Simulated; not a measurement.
EuO under changes of volume

One of the cells (17.013 Å³/atom); the others are scaled copies at fixed shape and fractional positions:

```
Eu O
1.0
     0.00000    2.57195    2.57195
     2.57195    0.00000    2.57195
     2.57195    2.57195    0.00000
Eu O
1 1
Direct
  0.00000 0.00000 0.00000
  0.50000 0.50000 0.50000
```

```yaml
Program: an electronic-structure code
Functional: PBEsol
Potentials_or_basis: built-in PAW
Cutoff: "420 eV (not typed: the program's choice for these potentials)"
k_mesh: 9 × 9 × 9
Occupations: fermi-dirac, width 0.05 eV
Spin: collinear spin, ferromagnetic start
Starting_moments: "[7.0, 0.0] μB"
```

```csv
volume (Å³/atom),energy over the lowest point (meV/atom),pressure (GPa),moment (μB per cell)
15.992,0.00,-4.4,6.93
16.333,11.03,-6.1,6.94
16.673,25.70,-7.7,6.96
17.013,43.56,-9.1,6.97
17.354,64.29,-10.4,6.98
17.694,87.53,-11.5,6.98
18.034,?,?,?
```

**Question.** What does the run at 18.034 Å³/atom give?

**Answer.** Energy over the lowest point 112.95 meV/atom; pressure -12.4 GPa; moment 6.99 μB per cell.

Worked out: A Birch-Murnaghan fit of order 3 (a polynomial in V^(-2/3)) to the other rows has no minimum within the range. It gives 112.96 meV/atom at 18.034 Å³/atom, against the run's 112.95, and -dE/dV = -12.5 GPa, against -12.4. A straight line through the other rows of the moment, of slope 0.0319 μB per Å³/atom, extrapolates to 7.00 μB, against the run's 6.99.

Energies are extrapolated to zero smearing.

Caveats: a cell with one magnetic atom can't hold antiferromagnetic order, which such compounds often take; without U or exact exchange the f levels are misplaced, which can close gaps and shift moments and volumes; the PAW data sets come from PBE, with cores solved anew for the run's functional, which leaves a small shift of forces and pressure.

Cost: 7 timed runs behind this (PBEsol single point; inputs of 2 atoms) took 5 to 7.3 s of wall time each (median 6.4 s), on one thread of Intel Xeon at 2.3 GHz. Launch command: `dft run input.yaml --threads 1 --pin off --max-ram 3584MiB --backend cpu --events-out ev --progress --plain --runs-dir out`. The hosts were shared with other jobs. The program was a development build.
